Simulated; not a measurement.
Fe3Se4 under changes of volume

One of the cells (17.672 Å³/atom); the others are scaled copies at fixed shape and fractional positions:

```
Se Fe
1.0
     3.51145    0.00000    0.00000
    -1.75572    3.04100    0.00000
     0.00000    0.00000   11.58449
Se Fe
4 3
Direct
  0.33333 0.66667 0.86430
  0.66667 0.33333 0.13570
  0.66667 0.33333 0.63114
  0.33333 0.66667 0.36886
  0.00000 0.00000 0.75426
  0.00000 0.00000 0.50000
  0.00000 0.00000 0.24574
```

The cell comes from a database or a generator and needn't be the stable form of this composition.

```yaml
Program: an electronic-structure code
Functional: PBE
Potentials_or_basis: built-in PAW
Cutoff: "420 eV (not typed: the program's choice for these potentials)"
k_mesh: 9 × 9 × 3
Occupations: fermi-dirac, width 0.05 eV
Spin: collinear spin, ferromagnetic start
Starting_moments: "[0.0, 0.0, 0.0, 0.0, 3.0, 3.0, 3.0] μB"
```

```tsv
volume (Å³/atom)	energy over the lowest point (meV/atom)	pressure (GPa)	moment (μB per cell)	largest force (eV/Å)
16.612	18.40	6.0	4.87	0.466
16.965	7.51	3.7	5.06	0.264
17.318	1.64	1.7	5.23	0.096
17.672	0.00	-0.1	5.41	0.124
18.025	2.13	-1.8	5.55	0.264
18.379	?	?	?	?
18.732	16.80	-4.7	5.76	0.564
```

Task: What does the run at 18.379 Å³/atom give?

Result: Energy over the lowest point 7.80 meV/atom; pressure -3.3 GPa; moment 5.66 μB per cell; largest force 0.420 eV/Å.

Worked out: A Birch-Murnaghan fit of order 3 (a polynomial in V^(-2/3)) to the other rows has its minimum at 17.64 Å³/atom with B0 = V·E''(V) = 89 GPa and B' = 4.4 at fixed shape and positions, which overstates the stiffness. It gives 7.93 meV/atom at 18.379 Å³/atom, against the run's 7.80, and -dE/dV = -3.3 GPa, against -3.3. A parabola through the other rows of the moment, of slope 0.312 μB per Å³/atom there, gives 5.66 μB, against the run's 5.66.

Energies are extrapolated to zero smearing.

Caveats: this functional lacks dispersion, which binds the layers, so the pressure and a relaxed spacing across them are unreliable; only a ferromagnetic start was run, and an antiferromagnetic order may lie lower in energy.

Timing: 7 timed runs behind this (PBE single point; inputs of 7 atoms) took 4.8 to 6.2 s of wall time each (median 5.8 s), on 4 threads of AMD EPYC 9R45 (Zen 5). Launch command: `dft run input.yaml --threads 4 --pin off --max-ram 10240MiB --backend cpu --events-out ev --progress --plain --runs-dir out`. The hosts were shared with other jobs. The program was a development build.
